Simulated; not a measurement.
AgBr (Fm-3m) from a database of computed structures at its r2SCAN geometry, run at 2 levels of theory. Calculated for a static, non-magnetic cell.

The DDH-PBE0 input:
```yaml
crystal:
  lattice:
    - [4.0921162106, 0.0, 0.0414619171]
    - [0.0, 4.0919047452, 0.0]
    - [-0.0576709922, 0.0, 5.7835259946]
  atoms:
    - { symbol: Ag, position: [0.7499714259, 0.75, 0.7499778862] }
    - { symbol: Ag, position: [0.2500285741, 0.25, 0.2500221138] }
    - { symbol: Br, position: [0.2499845032, 0.25, 0.7500035515] }
    - { symbol: Br, position: [0.7500154968, 0.75, 0.2499964485] }
  host: atoms
kpoints:
  mp_grid: { grid: [4, 4, 4] }
  band_path:
    path:
      - [0.0, 0.0, 0.0]
      - [0.5000257513, 0.4999742487, 0.0001134483]
      - [0.5000257513, 0.4999742487, 0.5001134419]
      - [0.5000257513, 0.0, 0.5001134419]
      - [0.2497264873, 0.0, 1.0000566463]
      - [0.7503250153, 0.0, 0.0001702375]
      - [0.7503250153, 0.2497007655, 0.0001702375]
      - [0.2497264873, 0.2497007655, 1.0000566463]
    npoints: 1
hamiltonian:
  xc:
    exchange: pbe
    correlation: pbe
    exx: { coeff: inverse_dielectric }
scf:
  occupations: { method: fixed }
  n_extra_bands: 5
output:
  forces: true
  stress: true
  eigenvalues: true
```

Main results, then, where recorded, the levels near the gap in eV from the Fermi energy (columns number the bands from 0), one row a point of the path (Γ, X, P, N, S, S₀, R, G):
```
Crystal: 4 atoms, lattice volume = 96.852 Å³
Symmetry: 4 space group operations
Space group: P21/m (ITA 11)
```
```
ε∞ on k-mesh 4×4×2 of a primitive cell: xx 6.0184, yy 6.0181, zz 6.0394; 3/Tr ε∞, of that cell with its empty space = 0.16596649103314695
Basis set: ecut = 420 eV, 1891 PW (Γ)
k-points: 30 of 64
SCF 1 stopped early in 2 iterations: F = -20748.703554 eV  dr2 = 4.15e-5
SCF 2 stopped early in 6 iterations: F = -20754.884397 eV  dr2 = 1.82e-6
hybrid outer 1: dexx = +1.001e-2 eV, tail = 1.18e-5 eV
SCF 3 converged in 4 iterations: F = -20754.884617 eV  dr2 = 6.75e-10
hybrid outer 2: dexx = +1.477e-7 eV, tail = 5.79e-9 eV, Δε = 7.34e-4 eV, ΔF = 7.13e-4 eV/Å
Free energy (F): -20754.884617 eV
Fermi energy:    6.973257 eV
--- Stress (GPa, compression-positive) ---
        1.078386       0.000000       0.000715
        0.000000       1.079996       0.000000
        0.000715       0.000000       0.888637
  P = ⅓ Tr σ = 1.0157 GPa (10.157 kbar)
```
```tsv
band_21	band_22	band_23	band_24	band_25	band_26	band_27	band_28
-2.711	-2.625	-1.785	-1.785	-1.781	1.996	3.055	8.358
-2.710	-2.709	-2.709	-2.626	-2.626	3.052	3.052	8.359
-2.483	-2.483	-2.483	-1.555	-1.555	5.205	5.205	8.619
-2.377	-0.008	-0.008	0.000	0.000	5.064	5.065	8.147
-2.199	-2.178	-1.758	-1.249	-0.733	3.811	4.403	8.198
-2.199	-2.178	-1.758	-1.249	-0.734	3.810	4.402	8.198
-2.484	-1.880	-1.876	-1.694	-1.554	4.614	5.196	8.133
-2.484	-1.880	-1.876	-1.694	-1.554	4.614	5.196	8.133
```

DDH-PBE0 gives an indirect gap of 2.00 eV, from N to Γ; the least direct gap is 3.78 eV at Γ.

**Question.** Another run on the same cell gave
```
Basis set: ecut = 420 eV, 1891 PW (Γ)
k-points: 30 of 64
SCF 1 stopped early in 5 iterations: F = -20518.508938 eV  dr2 = 3.80e-7
SCF 2 stopped early in 7 iterations: F = -20557.791021 eV  dr2 = 7.64e-6
hybrid outer 1: dexx = +1.386e0 eV, tail = 1.04e-2 eV
SCF 3 converged in 8 iterations: F = -20557.825640 eV  dr2 = 5.85e-11
hybrid outer 2: dexx = +4.920e-4 eV, tail = 1.13e-4 eV, Δε = 1.37e-2 eV, ΔF = 3.57e-2 eV/Å
SCF 4 stopped early in 3 iterations: F = -20557.825993 eV  dr2 = 1.04e-7
hybrid outer 3: dexx = +1.383e-5 eV, tail = 1.57e-6 eV, Δε = 9.73e-3 eV, ΔF = 1.08e-2 eV/Å
SCF 5 converged in 4 iterations: F = -20557.825997 eV  dr2 = 2.41e-10
hybrid outer 4: dexx = +1.137e-7 eV, tail = 1.94e-8 eV, Δε = 6.35e-4 eV, ΔF = 4.03e-3 eV/Å
SCF 6 converged in 2 iterations: F = -20557.825997 eV  dr2 = 2.26e-10
hybrid outer 5: dexx = +2.045e-9 eV, tail = 6.71e-10 eV, Δε = 7.91e-5 eV, ΔF = 1.49e-4 eV/Å
Free energy (F): -20557.825997 eV
Fermi energy:    3.911372 eV
--- Stress (GPa, compression-positive) ---
        8.933751       0.000000      -0.000562
        0.000000       8.934894       0.000000
       -0.000562       0.000000       8.900782
  P = ⅓ Tr σ = 8.9231 GPa (89.231 kbar)
```
```tsv
band_21	band_22	band_23	band_24	band_25	band_26	band_27	band_28
-2.654	-2.653	-1.530	-1.529	-1.521	9.520	10.750	15.159
-4.428	-2.647	-2.647	-2.645	-2.645	10.745	10.745	15.160
-3.207	-3.206	-3.206	-1.719	-1.719	13.009	13.009	16.343
-3.528	-0.015	-0.015	0.000	0.000	12.064	12.065	15.748
-2.820	-2.308	-1.694	-1.440	-0.670	11.280	12.109	15.425
-2.820	-2.308	-1.694	-1.441	-0.670	11.279	12.109	15.425
-3.205	-1.925	-1.905	-1.899	-1.717	12.212	13.000	15.834
-3.205	-1.925	-1.905	-1.899	-1.717	12.212	13.000	15.834
```
Which level of theory gave it?

**Answer.** It is Hartree-Fock, judged by the exchange loop and the size of the gap (a near hybrid could fit too), on 4×4×4; the blocks that differ from the first input, but for the band path:
```yaml
hamiltonian:
  xc: hf
```
(crystal.host left out)
Hartree-Fock gives an indirect gap of 9.52 eV, from N to Γ; the least direct gap is 11.04 eV at Γ. At this geometry Hartree-Fock finds +8.9 GPa, compression counted positive: its own equilibrium volume is larger. The stress of a hybrid is loosely converged here.

Totals of different functionals can't be compared.

The runs are scalar-relativistic, without spin-orbit coupling.

The meshes of the hybrids are coarse, so their gaps aren't converged to the digits shown.

Timing: 6 timed runs behind this (inputs of 4 atoms) needed 19 s to 5.9 min of wall time each (median 2.8 min), on 2 threads of Arm Neoverse N1. Among them: PBE band structure, 19 s; PBE relaxation, 51 s; r2SCAN relaxation, 74 s. Launch command: `dft run input.yaml --threads 2 --pin off --max-ram 2211MiB --backend cpu --events-out ev --progress --plain --runs-dir out`. The times give a sense of scale, and aren't a controlled comparison. The machines were shared, and the program was a development build.
